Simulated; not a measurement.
**H interstitial in AlAs**

Theory: DFT PBE, scalar-relativistic, plane waves, PAW. (420 eV cutoff, 2×2×2 k-mesh, shifted by half a step, Gaussian smearing of 0.01 eV, collinear spin in charge 0 alone)

Host crystal, relaxed:

```yaml
crystal:
  lattice:
    - [4.04165, 0.00000, 0.00000]
    - [-2.02083, 3.50017, 0.00000]
    - [0.00000, 0.00000, 6.64117]
  atoms:
    - { symbol: Al, position: [0.33333, 0.66667, 0.00070] }
    - { symbol: Al, position: [0.66667, 0.33333, 0.50070] }
    - { symbol: As, position: [0.33333, 0.66667, 0.37530] }
    - { symbol: As, position: [0.66667, 0.33333, 0.87530] }
```

Supercell of 36 atoms, rows in host cell vectors: -1 -2 1; 2 1 1; -1 1 1. Atoms relax at the host's cell from a start displaced at random by 0.06 Å near the defect, so other minima may exist. The cell is small, so energies carry finite-size errors of tenths of an eV. The host's Kohn–Sham gap is 1.70 eV. Atoms are taken from and returned to the elements' standard states. Charged cells are corrected for image charges with the computed static dielectric tensor (mean 11.5) and aligned with the host's potential at far atoms (alignment terms reach 0.07 eV). No band-filling term is added, and the Fermi level counts from the host's valence band top.

Defect: H interstitial set at (0.000, 0.000, 0.429) of the host cell. In charges +1, 0, -1 some atom moved by up to 1.9 Å, so the relaxed defect can differ in kind from the start. Before relaxation its nearest neighbours are 3 As at 2.36 Å, 3 Al at 2.38 Å.

```tsv
charge	E_f at the valence band top (eV)	over the neutral state (eV)	moment (μB)	largest move (Å)	atoms near the site
+1	0.79	-1.06	0.00	1.92	1 As at 1.56 Å, 1 Al at 1.85 Å
0	1.85	0.00	1.00	1.06	1 Al at 1.97 Å, 1 Al at 2.07 Å, 1 As at 2.29 Å, 1 Al at 2.95 Å, 2 As at 2.95 Å, 2 As at 2.99 Å
-1	1.87	0.02	0.00	1.16	2 Al at 1.84 Å, 1 Al at 2.70 Å, 1 As at 2.81 Å, 2 As at 2.91 Å, 2 As at 2.94 Å
```

Among the charges computed the stable one is +1 at the valence band top, changing to -1 at 0.54 eV. Other sites of the defect weren't tried.

Time and hardware: 7 of the runs behind this needed 1.9 s to 10 min of wall time each (median 16 s), on 1 to 4 threads of Arm Neoverse V2 or Intel Xeon 6975P-C (Granite Rapids), where recorded. For example: PBE single point (36 atoms), 5.8 s on 4 threads; PBE relaxation (3 runs, 37 atoms), 4.2 to 10 min each on 4 threads. Launch command of the longest: `dft run input.yaml --threads 4 --pin off --max-ram 10240MiB --backend cpu --events-out ev --progress --plain --runs-dir out`. Each time covers all that its run computed. Some machines were shared, so the times are rough. The program was a development build.
